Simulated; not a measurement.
YSe, 2 atoms in the cell. The typed cell holds 2 atoms: a = 4.009 Å, b = 4.062 Å, c = 4.011 Å, α = 61.27°, β = 59.48°, γ = 59.84°.  The cell isn't the ideal one: cell strained at random at fixed volume.

| Property | Result |
| --- | --- |
| Program | unnamed code |
| Task | band structure |
| Functional | BLYP |
| Potentials or basis | built-in PAW earlier set |
| Cutoff | 580 eV (not typed: the program's choice for these potentials) |
| k mesh | 8 × 8 × 8 |
| Occupations | tetrahedron |
| Spin | no spin polarisation |
| Path | [["X", "G", "Y"], ["L", "G", "Z"], ["N", "G", "M"], ["R", "G"]] |
| Points for each segment of the path | 14 |

Potentials or basis: built-in PAW earlier set.

Command:

```sh
$ dft run input.yaml --threads 1 --pin off --max-ram 2560MiB --backend cpu --events-out ev --progress --plain --runs-dir out
```

Hardware: 1 thread of Intel(R) Xeon(R) Platinum 8488C (Sapphire Rapids), with other jobs on the host.

Problem. How long does it take, and how much memory?

Solution. Wall time 24 s on 1 thread of Intel(R) Xeon(R) Platinum 8488C (Sapphire Rapids), on a shared host, peak memory 0.59 GiB. Counts: scf iterations 8, plane waves 1447, k points 260, bands 20.
